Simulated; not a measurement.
The system is TiS2.

```
CELL_PARAMETERS angstrom
3.35932 0.00673 -0.07042
-1.67383 2.96093 0.04587
-0.11754 0.02054 5.76850
ATOMIC_POSITIONS crystal
Ti 0.00000 0.00000 0.00000
S 0.66667 0.33333 0.75000
S 0.33333 0.66667 0.25000
```

The cell isn't the ideal one: cell strained at random at fixed volume.

```yaml
Program: an electronic-structure code
Task: relaxation of cell and atoms
Functional: PBE
Potentials_or_basis: built-in PAW
Cutoff: "420 eV (not typed: the program's choice for these potentials)"
k_mesh: 7 × 7 × 4
Occupations: fermi-dirac, width 0.01 eV
Spin: no spin polarisation
Hubbard_terms: Ti d U = 7 eV
```

At the start: volume 19.14 Å³/atom.

Where does the relaxation end?

It ends after 15 steps and the volume is 24.02 Å³/atom (+25.5 %); space group C2/m (No. 12, to 0.05 Å).

The path:
```tsv
step	energy change (eV)	largest force (eV/Å)	volume (Å³)
1	0.0000	0.4741	57.42
2	-0.0971	0.3822	63.49
3	-0.1232	0.0353	64.43
4	-0.1298	0.0365	65.55
5	-0.1321	0.0093	66.69
6	-0.1327	0.0019	67.50
7	-0.1328	0.0013	67.75
8	-0.1367	0.0015	67.75
9	-0.1382	0.0070	69.05
10	-0.1392	0.0056	71.01
11	-0.1393	0.0058	71.49
12	-0.1393	0.0074	72.16
13	-0.1393	0.0018	72.13
14	-0.1393	0.0062	72.07
15	-0.1397	0.0062	72.07
```

Final structure:
```
Ti S
1.0
     3.49096   -0.00048   -0.03698
    -1.74595    3.02350    0.02178
    -0.04250    0.00292    6.82874
Ti S
1 2
Direct
  0.00000 0.00000 0.00000
  0.66031 0.33402 0.79482
  0.33969 0.66598 0.20518
```

Caveat: the plane-wave basis is chosen anew once the cell has moved, so the energies of steps on either side of that aren't comparable.

Run time: the PBE+U cell relaxation behind this (3 atoms in its input) took 63 s of wall time on 2 threads of Arm Neoverse V1, with a peak memory of 0.49 GiB. Launch command: `dft run input.yaml --threads 2 --pin off --max-ram 5120MiB --backend cpu --events-out ev --progress --plain --runs-dir out`. The host was shared with other jobs. The program was a development build.
